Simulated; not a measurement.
**Elastic constants of TiOs (Pm-3m), step by step**

```
Ti Os
1.0
     3.08074    0.00000    0.00000
     0.00000    3.08074    0.00000
     0.00000    0.00000    3.08074
Ti Os
1 1
Cartesian
  1.5404 1.5404 1.5404
  0.0000 0.0000 0.0000
```

Conventional cell: a = 3.081 Å, b = 3.081 Å, c = 3.081 Å, α = 90.00°, β = 90.00°, γ = 90.00°. Ti (atom 1) is surrounded by 8 Os at 2.67 Å. Os (atom 2) has 8 Ti at 2.67 Å as nearest neighbours.

Computed, not measured; unless marked otherwise by r²SCAN, all-electron LAPW, scalar-relativistic. k mesh 14×14×14, strains of ±0.008, Fermi-Dirac smearing of 0.100 eV, basis error target 1 meV/atom. The cell was relaxed by PAW under this functional.

The cell is cubic and carries a residual pressure of 0.01 GPa at this level. Each strain component that symmetry leaves independent is applied at ±0.008, the ions relax wherever a strain frees them, and the stress (tension positive, GPa) is read. Shears are engineering strains, γ = 2ε.

| strain | size | σxx | σyy | σzz | σyz | σxz | σxy |
| --- | --- | --- | --- | --- | --- | --- | --- |
| xx | -0.008 | -4.1265 | -1.1795 | -1.1795 | 0.0000 | 0.0000 | 0.0000 |
| xx | +0.008 | 3.8947 | 1.1151 | 1.1151 | 0.0000 | 0.0000 | 0.0000 |
| yz | -0.008 | -0.0268 | -0.0176 | -0.0176 | -1.0144 | 0.0000 | 0.0000 |
| yz | +0.008 | -0.0268 | -0.0176 | -0.0176 | 1.0144 | 0.0000 | 0.0000 |

A central difference gives one constant, for example C11 ≈ (3.8947 − (-4.1265))/(0.016) = 501.3 GPa; the program then imposes the crystal's symmetry on the whole matrix.

What are the independent elastic constants?

C11 = 501.3, C12 = 143.4, C44 = 126.8 GPa.

Do they meet the Born conditions?

C11 − C12 = 357.9, C11 + 2C12 = 788.1 and C44 = 126.8 GPa must all be positive, so the crystal is elastically stable; that says nothing yet of its phonons.

What moduli does a random aggregate of grains have?

B = (C11 + 2C12)/3 = 262.7 GPa. G_V = (C11 − C12 + 3C44)/5 = 147.7 and G_R = 5(C11 − C12)C44/(4C44 + 3(C11 − C12)) = 143.5, so G_H = 145.6 GPa. Then E = 9BG/(3B + G) = 368.7 GPa, ν = (3B − 2G)/(6B + 2G) = 0.266 and B/G = 1.80, on the ductile side of Pugh's 1.75 (a rule of thumb).

With the density of 13.522 g/cm³, how fast does sound travel, and what Debye temperature follows?

```json
{"direction": "[100]", "slow (m/s)": "3062", "middle (m/s)": "3062", "fast (m/s)": "6089"}
{"direction": "[110]", "slow (m/s)": "3062", "middle (m/s)": "3638", "fast (m/s)": "5763"}
{"direction": "[111]", "slow (m/s)": "3457", "middle (m/s)": "3457", "fast (m/s)": "5651"}
```

The mean of v⁻³ over directions and branches gives v_m = 3641 m/s and θ_D = (ħ/k_B) v_m (6π²n)^(1/3) = 443 K, n being atoms per volume. Young's modulus spans 328 to 438 GPa over directions, and the universal anisotropy index is 0.14.

How far do the constants move if PAW replaces LAPW in the same cell?

```csv
constant,LAPW (GPa),PAW (GPa),difference
C11,501.3,501.6,0.3
C12,143.4,143.7,0.3
C44,126.8,126.7,-0.1
```

How far do the constants move if all-electron PAW (datasets made for the crystal) replaces LAPW in the same cell?

```json
{"constant": "C11", "LAPW (GPa)": "501.3", "all-electron PAW (datasets made for the crystal) (GPa)": "501.0", "difference": "-0.3"}
{"constant": "C12", "LAPW (GPa)": "143.4", "all-electron PAW (datasets made for the crystal) (GPa)": "143.3", "difference": "-0.1"}
{"constant": "C44", "LAPW (GPa)": "126.8", "all-electron PAW (datasets made for the crystal) (GPa)": "126.6", "difference": "-0.2"}
```

Caveats: responses of metals move with mesh and smearing; no spin-orbit coupling on heavy atoms; the frozen-core PAW files of the compared runs were fitted under PBE, their cores solved anew for this functional.

Run times: 3 timed runs behind this (r2SCAN elastic-constant; inputs of 2 atoms) needed 2.1 to 13 min of wall time each, on one thread of Arm Neoverse V2. Launch command: `dft run input.yaml --threads 1 --pin off --max-ram 2560MiB --backend cpu --events-out ev --progress --plain --runs-dir out`. The hosts were shared, so the times are rough. The program was a development build.
